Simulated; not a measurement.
Se (R-3) from a database structure, relaxed with r2SCAN+rVV10. It is trigonal, R-3 (No. 148); conventional cell a = 11.249 Å, c = 4.466 Å, 27.19 Å³ an atom. Around Se lie 2 Se at 2.37 Å.

```
Se
1.0
     5.62475    3.24745    1.48853
    -5.62475    3.24745    1.48853
     0.00000   -6.49490    1.48853
Se
6
Direct
  0.83930 0.71504 0.08414
  0.71504 0.08414 0.83930
  0.08414 0.83930 0.71504
  0.16070 0.28496 0.91586
  0.28496 0.91586 0.16070
  0.91586 0.16070 0.28496
```

The questions ask for values computed with a PAW code on this geometry. No magnetic order and no zero-point or thermal motion.

Problem. Is there a gap with LDA, and of what kind?

Solution. The LDA gap is indirect, 1.03 eV (T to k = (0.151, 0.219, -0.232)), below the direct gap of 1.25 eV at k = (0.151, 0.219, -0.232).

Problem. What does PBE+SOC give for the gap (6×6×6 mesh)?

Solution. With PBE+SOC the valence top lies at T and the conduction bottom at k = (0.151, 0.219, -0.232), 1.15 eV higher; the smallest vertical gap, at k = (0.151, 0.219, -0.232), is 1.36 eV. The gap differs by +0.12 eV from LDA's.

Problem. How does the gap change from LDA to HSE06 (4×4×4)?

Solution. The HSE06 gap is indirect, 2.03 eV (T to k = (0.151, 0.219, -0.232)), below the direct gap of 2.25 eV at k = (0.151, 0.219, -0.232). The gap differs by +1.00 eV from LDA's.

Problem. What does DDH-PBE0 give for the gap (4×4×4 mesh)?

Solution. DDH-PBE0 gives an indirect gap of 1.68 eV, from T to k = (0.151, 0.219, -0.232); the least direct gap is 1.89 eV at k = (0.151, 0.219, -0.232). The share of exact exchange is 0.087. The gap differs by +0.65 eV from LDA's.

Problem. Order these levels by the gap that they give, smallest first.
A. LDA
B. PBE0
C. r2SCAN
D. HSE06
E. DDH-PBE0

Solution. A (1.03 eV), C (1.44 eV), E (1.68 eV), D (2.03 eV), B (2.72 eV).

Problem. What do these levels agree on?

Solution. All these functionals give a gap of the same kind, indirect.

Only the levels marked +SOC include spin-orbit coupling.

Where an edge lies off the special points, it is a point of the mesh or the k point where a search put PBE's edge or least direct gap, reused for the other functionals, whose own edges may lie a little apart.

Coordinates of k points refer to the reciprocal vectors of the primitive cell of the runs.

The meshes of the hybrids are coarse, so their gaps aren't converged to the digits shown.

PBE's own run along the path (1.24 eV) came before the search for the edges and missed one, so it isn't listed. Run but not listed, since they were read on a mesh alone, on too coarse a mesh, or into states of the vacuum: LC-ωPBE.

Run times: 10 timed runs behind this (inputs of 6 atoms; 1 unconverged or failed) lasted 6.7 s to 4.3 min of wall time each (median 1.7 min), on 4 threads of Arm Neoverse V1. For example: LDA single point, 6.7 s; PBE band structure, 10 s; r2SCAN single point, 21 s; r2SCAN+rVV10 relaxation, 2.4 min; PBE0 single point, 2.9 min; HSE06 single point, 3.2 min. Launch command: `dft run input.yaml --threads 4 --pin off --max-ram 5529MiB --backend cpu --events-out ev --progress --plain --runs-dir out`. The times give a sense of scale, and aren't a controlled comparison. The hosts were shared with other jobs. The program was a development build.
